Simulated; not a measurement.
Input and command of a plane-wave DFT calculation:

```yaml
crystal:
  lattice:
    - [-4.5484769755, 4.5484769755, 4.5484769755]
    - [4.5484769755, -4.5484769755, 4.5484769755]
    - [4.5484769755, 4.5484769755, -4.5484769755]
  atoms:
    - { symbol: Ga, position: [0.5004106501, 0.0, 0.5] }
    - { symbol: Ga, position: [0.5001562762, 0.2490500289, 0.2501562762] }
    - { symbol: Ga, position: [0.5009499711, 0.5011062474, 0.0011062474] }
    - { symbol: Ga, position: [0.75, 0.7504106501, 0.5] }
    - { symbol: Ga, position: [0.5001562762, 0.7501562762, 0.7490500289] }
    - { symbol: Ga, position: [0.75, 0.0, 0.2504106501] }
    - { symbol: Ga, position: [0.75, 0.2498437238, -0.0011062474] }
    - { symbol: Ga, position: [-0.0001562762, 0.4988937526, 0.5] }
    - { symbol: Ga, position: [0.75, 0.4988937526, 0.7498437238] }
    - { symbol: Ga, position: [-0.0009499711, 0.7501562762, 0.2501562762] }
    - { symbol: Ga, position: [-0.0001562762, 0.0, -0.0011062474] }
    - { symbol: Ga, position: [0.2488937526, 0.2498437238, 0.5] }
    - { symbol: Ga, position: [-0.0004106501, 0.2495893499, 0.7495893499] }
    - { symbol: Ga, position: [0.2511062474, 0.5011062474, 0.2509499711] }
    - { symbol: Ga, position: [0.2511062474, 0.7509499711, 0.0011062474] }
    - { symbol: Ga, position: [0.2488937526, 0.0, 0.7498437238] }
    - { symbol: C, position: [0.75, 0.0, 0.5] }
    - { symbol: "N", position: [0.75, 0.2512644587, 0.2484895726] }
    - { symbol: "N", position: [0.75, 0.5, 0.0] }
    - { symbol: "N", position: [0.0012644587, 0.7484895726, 0.5] }
    - { symbol: "N", position: [0.75, 0.7484895726, 0.7512644587] }
    - { symbol: "N", position: [0.0012644587, 0.0, 0.2484895726] }
    - { symbol: "N", position: [0.0015104274, 0.2515104274, 0.0027748861] }
    - { symbol: "N", position: [0.25, 0.5, 0.5] }
    - { symbol: "N", position: [0.0015104274, 0.5027748861, 0.7515104274] }
    - { symbol: "N", position: [0.2472251139, 0.7487355413, 0.2487355413] }
    - { symbol: "N", position: [0.25, 0.0, 0.0] }
    - { symbol: "N", position: [0.4984895726, 0.2512644587, 0.5] }
    - { symbol: "N", position: [0.2527748861, 0.2515104274, 0.7515104274] }
    - { symbol: "N", position: [0.4987355413, 0.4972251139, 0.2487355413] }
    - { symbol: "N", position: [0.4987355413, 0.7487355413, -0.0027748861] }
    - { symbol: "N", position: [0.4984895726, 0.0, 0.7512644587] }
  host:
    lattice:
      - [0.0, 2.2742384878, 2.2742384878]
      - [2.2742384878, 0.0, 2.2742384878]
      - [2.2742384878, 2.2742384878, 0.0]
    atoms:
      - { symbol: Ga, position: [0.0, 0.0, 0.0] }
      - { symbol: "N", position: [0.75, 0.75, 0.75] }
total_charge: 1
basis:
  ecutwfc: 420
  xc_grid: 2
kpoints:
  mp_grid: { grid: [1, 1, 1], shift: [0.0, 0.0, 0.0] }
hamiltonian:
  xc: pbe
scf:
  occupations: { method: gaussian, width: 0.01 }
output:
  forces: true
  stress: false
  eigenvalues: true
  charged_corrections:
    defect_position: [0.75, 0.0, 0.5]
    epsilon: [[10.9988, 0.0, 0.0], [0.0, 10.9988, 0.0], [0.0, 0.0, 10.9988]]
relax:
  adjacent_minimum: "off"
  f_tol: 0.025
  max_steps: 45
```

```bash
dft run input.yaml --threads 4 --pin off --max-ram 8192MiB --backend cpu --events-out ev --progress --plain --runs-dir out
```

Processor: Intel(R) Xeon(R) 6975P-C (Granite Rapids), 4 threads, on a host shared with other jobs.

Question: How long does it run, and how much memory does it take?

Answer: About 3.3 s on 4 threads of Intel(R) Xeon(R) 6975P-C (Granite Rapids), with other jobs on the host, peak memory 0.61 GiB. It solves 175 bands at 1 k points (the mesh reduced by the symmetry that the task leaves, which can be less than the crystal's) with about 7395 plane waves, in 19 SCF iterations over 3 ionic steps.
